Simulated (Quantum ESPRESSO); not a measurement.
**CoO in Quantum ESPRESSO: the effect of Hubbard term**

CoO:

```
CELL_PARAMETERS angstrom
0.00000 2.13150 2.13150
2.13150 0.00000 2.13150
2.13150 2.13150 0.00000
ATOMIC_POSITIONS crystal
Co 0.00000 0.00000 0.00000
O 0.50000 0.50000 0.50000
```

Alike in all runs:

* Program: Quantum ESPRESSO 7.5
* Task: Hubbard U by linear response
* Functional: LDA
* Potentials or basis: PseudoDojo 0.4.1 SR LDA standard
* Cutoff: 1306 eV
* Density cutoff: 5225 eV
* k mesh: 8 × 8 × 8
* Occupations: fermi-dirac, width 0.05 eV
* Spin: collinear spin, ferromagnetic start
* Starting moments: [2.0, 0.0] μB
* Start of the occupations: default
* Hubbard projectors: atomic
* Form of the LDA correlation: PW92
* Mixing beta: 0.3
* Most SCF iterations: 120
* SCF threshold: 4e-10 Ry

```tsv
Hubbard term	pressure (GPa)	moment (μB)
Co d U = 0.0001 eV	-20.0	2.87
Co d U = 2.0 eV	-18.0	2.86
Co d U = 4.0 eV	-16.8	2.63
Co d U = 6.0 eV	?	?
Co d U = 8.0 eV	-16.7	1.00
```

Q: What does the run with Hubbard term Co d U = 6.0 eV give?

A: Pressure -21.7 GPa; moment 1.00 μB.

Worked out: A parabola through the other rows of the pressure, of slope 0.0234 GPa per eV there, gives -16.4 GPa, against the run's -21.7. A parabola through the other rows of the moment, of slope -0.399 μB per eV there, gives 1.97 μB, against the run's 1.00.

Caveats: a cell with one magnetic atom can't hold antiferromagnetic order, which such compounds often take.

Run times: 5 timed runs behind this (inputs of 2 atoms) took 3.5 to 4.4 min of wall time each (median 4.4 min), on 4 MPI ranks of Arm Neoverse V2. The hosts were shared with other jobs.
